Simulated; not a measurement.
## CaMg2S3O12: a run for the field gradients

```yaml
crystal:
  lattice:
    - [8.4695844748, 0.0, 0.0]
    - [-4.2347922374, 7.3348753147, 0.0]
    - [0.0, 0.0, 7.447176]
  atoms:
    - { symbol: Ca, position: [0.0, 0.0, 0.5] }
    - { symbol: Ca, position: [0.0, 0.0, 0.0] }
    - { symbol: Mg, position: [0.3333333333, 0.6666666667, 0.452839] }
    - { symbol: Mg, position: [0.6666666667, 0.3333333333, 0.547161] }
    - { symbol: Mg, position: [0.6666666667, 0.3333333333, 0.952839] }
    - { symbol: Mg, position: [0.3333333333, 0.6666666667, 0.047161] }
    - { symbol: S, position: [0.670064, 0.636565, 0.25] }
    - { symbol: S, position: [0.636565, 0.966501, 0.75] }
    - { symbol: S, position: [0.966501, 0.329936, 0.25] }
    - { symbol: S, position: [0.033499, 0.670064, 0.75] }
    - { symbol: S, position: [0.329936, 0.363435, 0.75] }
    - { symbol: S, position: [0.363435, 0.033499, 0.25] }
    - { symbol: O, position: [0.480223, 0.607831, 0.25] }
    - { symbol: O, position: [0.963337, 0.80056, 0.75] }
    - { symbol: O, position: [0.142345, 0.700818, 0.585802] }
    - { symbol: O, position: [0.162777, 0.963337, 0.25] }
    - { symbol: O, position: [0.127608, 0.519777, 0.25] }
    - { symbol: O, position: [0.392169, 0.872392, 0.25] }
    - { symbol: O, position: [0.299182, 0.441527, 0.585802] }
    - { symbol: O, position: [0.700818, 0.558473, 0.085802] }
    - { symbol: O, position: [0.441527, 0.142345, 0.085802] }
    - { symbol: O, position: [0.519777, 0.392169, 0.75] }
    - { symbol: O, position: [0.19944, 0.162777, 0.75] }
    - { symbol: O, position: [0.80056, 0.837223, 0.25] }
    - { symbol: O, position: [0.837223, 0.036663, 0.75] }
    - { symbol: O, position: [0.441527, 0.142345, 0.414198] }
    - { symbol: O, position: [0.700818, 0.558473, 0.414198] }
    - { symbol: O, position: [0.607831, 0.127608, 0.75] }
    - { symbol: O, position: [0.558473, 0.857655, 0.585802] }
    - { symbol: O, position: [0.142345, 0.700818, 0.914198] }
    - { symbol: O, position: [0.872392, 0.480223, 0.75] }
    - { symbol: O, position: [0.299182, 0.441527, 0.914198] }
    - { symbol: O, position: [0.558473, 0.857655, 0.914198] }
    - { symbol: O, position: [0.036663, 0.19944, 0.25] }
    - { symbol: O, position: [0.857655, 0.299182, 0.085802] }
    - { symbol: O, position: [0.857655, 0.299182, 0.414198] }
kpoints:
  mp_grid: { grid: [3, 3, 3] }
scf:
  occupations: { method: fermi_dirac, width: 0.3 }
  n_extra_bands: 0
  max_iter: 75
hamiltonian:
  xc: pbe
  pseudopotentials: { kind: paw }
output:
  forces: true
  stress: true
  populations: true
  efg:
    quadrupole_moments_barn: { Ca: -0.0408, Mg: 0.1994, S: -0.0694, O: -0.02558 }
    contact_densities: true
```

```sh
dft run input.yaml --threads 1 --pin off --max-ram 2560MiB --backend cpu --events-out ev --progress --plain --runs-dir out
```

Q: What happens when this input is run?

A: The input was rejected before any iteration. The input holds no extra empty bands under a smearing of 0.3 eV. The program says:

```
Error: inconsistent input (scf.n_extra_bands, scf.occupations.method): n_bands = 120 leaves no empty band above the 120 bands per channel that the deck's 240 electrons occupy, and the occupations search for the Fermi level (a smearing at a finite width, or tetrahedra): a level found among occupied bands alone can fill a metal as an insulator; raise scf.n_extra_bands until at least 121 bands are solved (omitted, it auto-derives to 167) (see scf.n_extra_bands in the input reference)
```

Against a sound input the change was `scf.n_extra_bands`: not typed → 0; `scf.occupations`: {method: fermi_dirac, width: 0.02} → {method: fermi_dirac, width: 0.3}; `scf.max_iter`: not typed → 75.

With the sound settings the run converges and gives V_zz (10²¹ V/m²) Ca -4.83 (η 0.00), Mg 0.060 (η 0.00), S -0.83 (η 0.58), O13 14.25 (η 0.19), O14 13.40 (η 0.20), O15 13.83 (η 0.10); a site carries the number of its first atom in the input. The largest force is 0.3 eV/Å, so the atoms aren't at the calculated equilibrium and relaxing them would move these values.
